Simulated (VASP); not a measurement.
Write the native input for VASP 6.6.1 that does the following.

```
Task                   : single point
Functional             : LDA
Potentials or basis    : VASP PAW LDA potentials, release 64 (B)
Cutoff                 : 520 eV
k mesh                 : 36 × 36 × 14
Occupations            : gaussian, width 0.15 eV
Spin                   : no spin polarisation
Dipole correction      : no
Further INCAR settings : ALGO = Fast; EDIFF = 1e-06; NBANDS = 8
```

The structure of B lies in POSCAR:

```
B
1.0
    1.8338909766      0.0000000000      0.0000000000
   -0.9169454883      1.5881961735      0.0000000000
    0.0000000000      0.0000000000      3.1329124404
B
1
Direct
    0.0000000000      0.0000000000      0.0000000000
```

This isn't the form of B at room conditions, which is rhombohedral.

The input as run:

INCAR

```
PREC = Accurate ; ENCUT = 520
EDIFF = 1E-6 ; ISMEAR = 0
SIGMA = 0.15 ; LREAL = F
LASPH = T ; NELM = 100
ALGO = Fast ; ISIF = 2
LWAVE = F ; LCHARG = F
GGA = CA ; NBANDS = 8
```

KPOINTS

```
Automatic mesh
0
Gamma
  36 36 14
```

Potentials or basis: VASP PAW LDA potentials, release 64 (B).

Run with:

```console
$ cat potpaw_LDA.64/B/POTCAR > POTCAR
$ mpirun -np 1 vasp_std > vasp.out
```

Results of the run:

| Property | Result |
| --- | --- |
| Pressure | -32.8 GPa |
| Band gap on the k mesh | none (metal or under the smearing width) |

Caveat: the pressure on the cell as given is tens of GPa.

Wall time 20 s on 1 thread of Intel(R) Xeon(R) 6975P-C (Granite Rapids), on a shared host, peak memory 0.16 GiB.
